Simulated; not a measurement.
A sound run on GdNi (Cmcm), U = 3 eV on Gd f (DFT, PBE+U, PAW with the program's default frozen-core files, scalar-relativistic):

```yaml
crystal:
  lattice:
    - [1.889, -5.1825, 0.0]
    - [1.889, 5.1825, 0.0]
    - [0.0, 0.0, 4.221]
  atoms:
    - { symbol: Gd, position: [0.86, 0.14, 0.25], spin: 7.0 }
    - { symbol: Gd, position: [0.14, 0.86, 0.75], spin: 7.0 }
    - { symbol: Ni, position: [0.572, 0.428, 0.25], spin: 1.5 }
    - { symbol: Ni, position: [0.428, 0.572, 0.75], spin: 1.5 }
magnetization:
  spin_polarized: true
kpoints:
  mp_grid: { grid: [7, 7, 6] }
scf:
  occupations: { method: fermi_dirac, width: 0.05 }
hamiltonian:
  xc: pbe
  pseudopotentials: { kind: paw }
  hubbard: { sites: [{ species: Gd, l: f, u_eff: 3 }] }
output:
  forces: true
  stress: true
  eigenvalues: true
  hubbard: { sites: [{ species: Gd, l: f }, { species: Ni, l: d }] }
  populations: true
  write_density: true
  write_potential: true
  elf: true
  volumetric_format: npy
```

It converged in 20 iterations. Site moments (μB): Gd1 7.09, Gd2 7.09, Ni3 -0.10, Ni4 -0.10. Cell moment 14.59 μB. Pressure 0.16 GPa.

The input is then changed, output keys apart:

```diff
+  n_extra_bands: 8
```

What does the program do with it?

The input was rejected before any iteration.
```
Error: inconsistent input (scf.n_extra_bands): n_bands = 44 cannot host the net starting moment |Σ_I m_I| = 17.0000 μB: with N_el = 72 the majority spin channel must hold (N_el + |M|)/2 = 44.5000 electrons at no more than one per band — at least 45 bands (44 bands cap the reachable moment at 2·n_bands − N_el = 16.0000 μB); raise scf.n_extra_bands until at least 45 bands are solved (omitted, it auto-derives to 54) or lower the seeds (crystal.atoms[].spin / magnetization.per_species / magnetization.initial_magnetization)
```
